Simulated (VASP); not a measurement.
# KS (P-62m) in VASP: reference runs

Reference runs on KS: the cell as given and a disturbed copy.

Program: VASP 6.6.1. These are calculated values, not measurements. Logs are shortened: lines on timing, memory, paths and dates and some standing lists are left out, and cuts for length are marked.

## Step 1: The crystal as given

Symmetry: P-62m, No. 189, hexagonal system. Conventional cell: a = 8.513 Å, b = 8.513 Å, c = 5.846 Å, α = 90.00°, β = 90.00°, γ = 120.00°. Around K (site symmetry m2m) lie 6 S at 3.14 to 3.21 Å. K (site symmetry m2m) has 6 S at 3.22 to 3.31 Å as nearest neighbours. S (site symmetry 3m) has 1 S at 2.12 Å as nearest neighbours. Around S (site symmetry 3) lie 1 S at 2.13 Å.

The cell comes from a database or a generator and needn't be the stable form of this composition.

## Step 2: Single point, PBE

INCAR

```
SYSTEM = KS
ALGO = Normal
EDIFF = 1E-7
ENCUT = 520
GGA = PE
ISIF = 2
ISMEAR = -1
LASPH = .True.
LCHARG = .True.
LELF = .True.
LREAL = .False.
LVHAR = .True.
LWAVE = .False.
NBANDS = 57
NELM = 80
PREC = Accurate
SIGMA = 0.05
```

KPOINTS

```
k-points
0
Gamma
  4 4 5
  0 0 0
```

POSCAR

```
KS
1.0
    8.5125437009      0.0000000000      0.0000000000
   -4.2562718504      7.3720790958      0.0000000000
    0.0000000000      0.0000000000      5.8461401200
K S
6 6
Direct
    0.3071432500      0.0000000000      0.0000000000
    0.6928567500      0.6928567500      0.0000000000
    0.0000000000      0.3071432500      0.0000000000
    0.6421359200      0.0000000000      0.5000000000
    0.3578640800      0.3578640800      0.5000000000
    0.0000000000      0.6421359200      0.5000000000
    0.0000000000      0.0000000000      0.3190238900
    0.0000000000      0.0000000000      0.6809761100
    0.3333333333      0.6666666667      0.1822392100
    0.3333333333      0.6666666667      0.8177607900
    0.6666666667      0.3333333333      0.8177607900
    0.6666666667      0.3333333333      0.1822392100
```

Potentials or basis: VASP PAW PBE potentials, release 64 (K_sv, S).

On the command line:

```console
$ cat potpaw_PBE.64/K_sv/POTCAR potpaw_PBE.64/S/POTCAR > POTCAR
$ mpirun -np 1 vasp_std > vasp.out
```

OUTCAR:

```text
SYSTEM = KS
   EDIFF = 1E-7
   ENCUT = 520
   GGA = PE
   ISIF = 2
   ISMEAR = -1
   LASPH = .True.
   LREAL = .False.
   NELM = 80
   PREC = Accurate

 ion  position               nearest neighbor table
   1  0.307  0.000  0.000-   9 3.14  10 3.14  11 3.14  12 3.14   7 3.21   8 3.21
   2  0.693  0.693  0.000-  11 3.14  12 3.14   9 3.14  10 3.14   7 3.21   8 3.21
   3  0.000  0.307  0.000-  11 3.14  12 3.14   9 3.14  10 3.14   7 3.21   8 3.21
   4  0.642  0.000  0.500-   7 3.22   8 3.22
   5  0.358  0.358  0.500-   7 3.22   8 3.22
   6  0.000  0.642  0.500-   7 3.22   8 3.22
   7  0.000  0.000  0.319-   8 2.12   3 3.21   1 3.21   2 3.21   6 3.22   4 3.22   5 3.22
   8  0.000  0.000  0.681-   7 2.12   3 3.21   1 3.21   2 3.21   6 3.22   4 3.22   5 3.22
   9  0.333  0.667  0.182-  10 2.13   1 3.14   3 3.14   2 3.14
  10  0.333  0.667  0.818-   9 2.13   1 3.14   3 3.14   2 3.14
  11  0.667  0.333  0.818-  12 2.13   3 3.14   1 3.14   2 3.14
  12  0.667  0.333  0.182-  11 2.13   3 3.14   1 3.14   2 3.14

  LATTYP: Found a hexagonal cell.
 ALAT       =     8.5125437009
 C/A-ratio  =     0.6867677072

  Lattice vectors:

 A1 = (   8.5125437009,   0.0000000000,   0.0000000000)
 A2 = (  -4.2562718504,   7.3720790958,   0.0000000000)
 A3 = (   0.0000000000,   0.0000000000,   5.8461401200)

Analysis of symmetry for initial positions (statically):
=====================================================================
 Subroutine PRICEL returns:
 Original cell was already a primitive cell.

 Routine SETGRP: Setting up the symmetry group for a
 hexagonal supercell.

 Subroutine GETGRP returns: Found 12 space group operations
 (whereof 12 operations were pure point group operations)
 out of a pool of 24 trial point group operations.

The static configuration has the point symmetry D_3h.

Analysis of symmetry for dynamics (positions and initial velocities):
=====================================================================
 Subroutine PRICEL returns:
 Original cell was already a primitive cell.

 Routine SETGRP: Setting up the symmetry group for a
 hexagonal supercell.

 Subroutine GETGRP returns: Found 12 space group operations
 (whereof 12 operations were pure point group operations)
 out of a pool of 24 trial point group operations.

The dynamic configuration has the point symmetry D_3h.

 Subroutine INISYM returns: Found 12 space group operations
[... 113 lines left out ...]
   TEBEG  =    0.0;   TEEND  =   0.0 temperature during run
   PSTRESS=    0.0 pullay stress
   NELECT =      90.0000    total number of electrons
   NUPDOWN=      -1.0000    fix difference up-down
   EMIN   =  10.00;   EMAX   =-10.00  energy-range for DOS
   EFERMI =   0.00;   METHOD = LEGACY
   ISMEAR =    -1;   SIGMA  =   0.05  broadening in eV -4-tet -1-fermi 0-gaus
   EFERMI_NEDOS =   21; number of points for ismear=-14 and -15
   IALGO  =     38    algorithm
   IMIX   =      4    mixing-type and parameters
     AMIX     =   0.40;   BMIX     =  1.00
     AMIX_MAG =   1.60;   BMIX_MAG =  1.00
  volume/ion in A,a.u.               =      30.57       206.32
  Fermi-wavevector in a.u.,A,eV,Ry     =   1.024824  1.936637 14.289725  1.050265
  Thomas-Fermi vector in A             =   2.158632
   LORBIT       =      0    0 simple, 1 ext, 2 COOP (PROOUT), +10 PAW based schemes
   GGA     = PE    functional components
   LHFCALC =     F    Hartree Fock is set to
   AEXX    =    0.0000 exact exchange contribution
   IVDW    =     0    specifies the selected vdW correction
   LEPSILON=     F    determine dielectric tensor
   LRPA    =     F    only Hartree local field effects (RPA)
 non-spin polarized calculation
  energy-cutoff  :      520.00
  volume of cell :      366.88
 maximum number of plane-waves:      9908
 NGX is ok and might be reduce to    64
   NGX = 31   NGY = 31   NGZ = 21

 number of electron      90.0000004 magnetization

 Free energy of the ion-electron system (eV)
  ---------------------------------------------------
  ext. energy  EPLUGINS =         0.00000000
  ---------------------------------------------------
  free energy    TOTEN  =       -42.33192525 eV

  energy without entropy =      -42.33192524  energy(sigma->0) =      -42.33192524

 E-fermi :   1.8010     XC(G=0):  -7.6519

 val. band max:        0.9250969687   @ k =   0.0000   0.0000   0.0000
 cond. band min:       2.6340266756   @ k =   0.0000   0.0000   0.4000
 fundamental gap:      1.7089297069
 Fermi energy:         1.8010196113

 k-point     1 :       0.0000    0.0000    0.0000
  band No.  band energies     occupation
      1     -28.8678      2.00000
      2     -28.8647      2.00000
      3     -28.8647      2.00000
      4     -28.6030      2.00000
      5     -28.6004      2.00000
      6     -28.6004      2.00000
[... 709 lines left out ...]
     56       6.4256      0.00000
     57       6.4940      0.00000

------------------------ aborting loop because EDIFF is reached ----------------------------------------

  FORCE on cell =-STRESS in cart. coord.  units (eV):
  Direction    XX          YY          ZZ          XY          YZ          ZX
  --------------------------------------------------------------------------------------
  -------------------------------------------------------------------------------------
  Total        1.2959259      1.2959259      2.0739189      0.0000000     -0.0000000      0.0000000
  in kB        5.6594236      5.6594236      9.0569881      0.0000000     -0.0000000      0.0000000
  external PRESSURE =       6.7919451 kB  Pullay stress =       0.0000000 kB

 VOLUME and BASIS-vectors are now :
 -----------------------------------------------------------------------------
  energy-cutoff  :      520.00
  volume of cell :      366.88
      direct lattice vectors                 reciprocal lattice vectors
     8.512543701  0.000000000  0.000000000     0.117473699  0.067823472  0.000000000
    -4.256271850  7.372079096  0.000000000     0.000000000  0.135646944  0.000000000
     0.000000000  0.000000000  5.846140120     0.000000000  0.000000000  0.171053033

 POSITION                                       TOTAL-FORCE (eV/Angst)
 -----------------------------------------------------------------------------------
      2.61457      0.00000      0.00000        -0.010390     -0.000000     -0.000000
      2.94899      5.10779      0.00000         0.005195      0.008998     -0.000000
     -1.30729      2.26428      0.00000         0.005195     -0.008998     -0.000000
      5.46621      0.00000      2.92307        -0.007783     -0.000000     -0.000000
      1.52317      2.63820      2.92307         0.003892      0.006741     -0.000000
     -2.73311      4.73388      2.92307         0.003892     -0.006741     -0.000000
      0.00000      0.00000      1.86506        -0.000000     -0.000000     -0.140627
      0.00000      0.00000      3.98108        -0.000000     -0.000000      0.140627
     -0.00000      4.91472      1.06540        -0.000000     -0.000000      0.145980
     -0.00000      4.91472      4.78074        -0.000000     -0.000000     -0.145980
      4.25627      2.45736      4.78074        -0.000000     -0.000000     -0.145980
      4.25627      2.45736      1.06540        -0.000000     -0.000000      0.145980
 -----------------------------------------------------------------------------------
    total drift:                                0.000000      0.000001     -0.000000

  FREE ENERGIE OF THE ION-ELECTRON SYSTEM (eV)
  ---------------------------------------------------
  free  energy   TOTEN  =       -42.3319252467 eV

  energy  without entropy=      -42.3319252355  energy(sigma->0) =      -42.33192524
```

Wall time 4.9 min (1 thread of Intel Xeon Platinum 8488C (Sapphire Rapids), shared host); peak memory 0.55 GiB.

What came out:

* Free energy: -42.3319 eV
* Pressure: 0.7 GPa
* Largest force: 0.146 eV/Å
* Band gap on the k mesh: 1.71 eV, indirect (least direct gap 2.02 eV)

Forces in eV/Å, atoms in the order of the input:
```
K   -0.010  0.000  0.000
K    0.005  0.009  0.000
K    0.005 -0.009  0.000
K   -0.008  0.000  0.000
K    0.004  0.007  0.000
K    0.004 -0.007  0.000
S    0.000  0.000 -0.141
S    0.000  0.000  0.141
S    0.000  0.000  0.146
S    0.000  0.000 -0.146
S    0.000  0.000 -0.146
S    0.000  0.000  0.146
```

Caveat: an odd mesh through Γ misses points on the zone boundary, where band edges often lie.

## Step 3: Single point, PBE (atoms moved at random, drawn with an rms of 0.05 Å)

INCAR

```
SYSTEM = KS
  ALGO = Normal
  EDIFF = 1E-7
  ENCUT = 520
  GGA = PE
  ISIF = 2
  ISMEAR = -1
  LASPH = .True.
  LCHARG = .False.
  LREAL = .False.
  LWAVE = .False.
  NBANDS = 57
  NELM = 80
  PREC = Accurate
  SIGMA = 0.05
```

KPOINTS is that of step 2.

POSCAR

```
KS
1.0
    8.5125437009      0.0000000000      0.0000000000
   -4.2562718504      7.3720790958      0.0000000000
    0.0000000000      0.0000000000      5.8461401200
K S
6 6
Direct
    0.3123170000      0.0043620000      0.0048480000
    0.6901330000      0.6919290000      0.0021060000
   -0.0012880000      0.3090370000     -0.0033240000
    0.6404960000     -0.0017880000      0.5002540000
    0.3548890000      0.3539510000      0.4911690000
    0.0040250000      0.6409070000      0.4910120000
    0.0104920000      0.0052210000      0.3187750000
    0.0003050000      0.0040740000      0.6773200000
    0.3277390000      0.6617060000      0.1818710000
    0.3343760000      0.6636620000      0.8207580000
    0.6574640000      0.3197400000      0.8169340000
    0.6704970000      0.3335530000      0.1740420000
```

Potentials or basis: VASP PAW PBE potentials, release 64 (K_sv, S).

On the command line:

```console
$ cat potpaw_PBE.64/K_sv/POTCAR potpaw_PBE.64/S/POTCAR > POTCAR
$ mpirun -np 1 vasp_std > vasp.out
```

OUTCAR:

```text
SYSTEM = KS
   EDIFF = 1E-7
   ENCUT = 520
   GGA = PE
   ISIF = 2
   ISMEAR = -1
   LASPH = .True.
   LREAL = .False.
   NELM = 80
   PREC = Accurate

 ion  position               nearest neighbor table
   1  0.312  0.004  0.005-  11 3.03  12 3.10   9 3.16   7 3.16  10 3.19   8 3.27
   2  0.690  0.692  0.002-  10 3.10  12 3.14   9 3.15  11 3.23   8 3.26   7 3.27
   3  0.999  0.309  0.997-  12 3.08   9 3.10  10 3.12  11 3.13   8 3.20   7 3.24
   4  0.640  0.998  0.500-   8 3.21  11 3.25   7 3.30
   5  0.355  0.354  0.491-   7 3.12   8 3.19   9 3.29
   6  0.004  0.641  0.491-   9 3.23   7 3.23   8 3.29
   7  0.010  0.005  0.319-   8 2.10   5 3.12   1 3.16   6 3.23   3 3.24   2 3.27   4 3.30
   8  0.000  0.004  0.677-   7 2.10   5 3.19   3 3.20   4 3.21   2 3.26   1 3.27   6 3.29
   9  0.328  0.662  0.182-  10 2.11   3 3.10   2 3.15   1 3.16   6 3.23   5 3.29
  10  0.334  0.664  0.821-   9 2.11   2 3.10   3 3.12   1 3.19
  11  0.657  0.320  0.817-  12 2.09   1 3.03   3 3.13   2 3.23   4 3.25
  12  0.670  0.334  0.174-  11 2.09   3 3.08   1 3.10   2 3.14

  LATTYP: Found a hexagonal cell.
 ALAT       =     8.5125437009
[... 1647 lines left out ...]
     57       6.8286      0.00000

 [... further k-points ...]

------------------------ aborting loop because EDIFF is reached ----------------------------------------

  FORCE on cell =-STRESS in cart. coord.  units (eV):
  Direction    XX          YY          ZZ          XY          YZ          ZX
  --------------------------------------------------------------------------------------
  -------------------------------------------------------------------------------------
  Total        1.4874370      1.4024835      4.1664680      0.3908568      0.0018904     -0.1362806
  in kB        6.4957695      6.1247700     18.1953355      1.7069062      0.0082557     -0.5951497
  external PRESSURE =      10.2719583 kB  Pullay stress =       0.0000000 kB

 VOLUME and BASIS-vectors are now :
 -----------------------------------------------------------------------------
  energy-cutoff  :      520.00
  volume of cell :      366.88
      direct lattice vectors                 reciprocal lattice vectors
     8.512543701  0.000000000  0.000000000     0.117473699  0.067823472  0.000000000
    -4.256271850  7.372079096  0.000000000     0.000000000  0.135646944  0.000000000
     0.000000000  0.000000000  5.846140120     0.000000000  0.000000000  0.171053033

 POSITION                                       TOTAL-FORCE (eV/Angst)
 -----------------------------------------------------------------------------------
      2.64005      0.03216      0.02834        -0.099123     -0.180058     -0.057595
      2.92975      5.10096      0.01231         0.107741      0.013699     -0.043704
      7.18623      2.27825      5.82671         0.061605     -0.097789     -0.028196
      1.20359      7.35890      2.92455         0.032737     -0.011524     -0.025075
      1.51450      2.60935      2.87144         0.065165      0.083995      0.082143
     -2.69361      4.72482      2.87052        -0.080727      0.012097      0.093805
      0.06709      0.03849      1.86360        -0.124938     -0.117798     -0.425011
     -0.01474      0.03003      3.95971         0.009761     -0.102406      0.433520
     -0.02651      4.87815      1.06324         0.071380      0.079392      0.363695
      0.02166      4.89257      4.79827        -0.049228      0.047614     -0.406821
      4.23579      2.35715      4.77591         0.044224      0.228103     -0.707810
      4.28794      2.45898      1.01747        -0.038599      0.044677      0.721048
 -----------------------------------------------------------------------------------
    total drift:                               -0.000222      0.000475     -0.000045

  FREE ENERGIE OF THE ION-ELECTRON SYSTEM (eV)
  ---------------------------------------------------
  free  energy   TOTEN  =       -42.2626447215 eV

  energy  without entropy=      -42.2626447152  energy(sigma->0) =      -42.26264472
```

stdout:

```text
POSCAR found type information on POSCAR K S
 POSCAR found :  2 types and      12 ions
 scaLAPACK will be used
 LDA part: xc-table for (Slater+PW92), standard interpolation
 POSCAR, INCAR and KPOINTS ok, starting setup
 FFT: planning ... GRIDC
 FFT: planning ... GRID_SOFT
 FFT: planning ... GRID
 WAVECAR not read
 entering main loop
```

It took 20 min on 1 thread of Intel Xeon Platinum 8488C (Sapphire Rapids), shared host; peak memory 0.85 GiB.

Results:

```
Free energy            : -42.2626 eV
Pressure               : 1.0 GPa
Largest force          : 0.745 eV/Å
Band gap on the k mesh : 1.75 eV, indirect (least direct gap 2.06 eV)
```

Forces in eV/Å, atoms in the order of the input:
```
K   -0.099 -0.180 -0.058
K    0.108  0.014 -0.044
K    0.062 -0.098 -0.028
K    0.033 -0.012 -0.025
K    0.065  0.084  0.082
K   -0.081  0.012  0.094
S   -0.125 -0.118 -0.425
S    0.010 -0.102  0.434
S    0.071  0.079  0.364
S   -0.049  0.048 -0.407
S    0.044  0.228 -0.708
S   -0.039  0.045  0.721
```

Stress tensor (GPa, compression positive):
```
 0.65  0.17 -0.06
 0.17  0.61  0.00
-0.06  0.00  1.82
```

Caveat: an odd mesh through Γ misses points on the zone boundary, where band edges often lie.
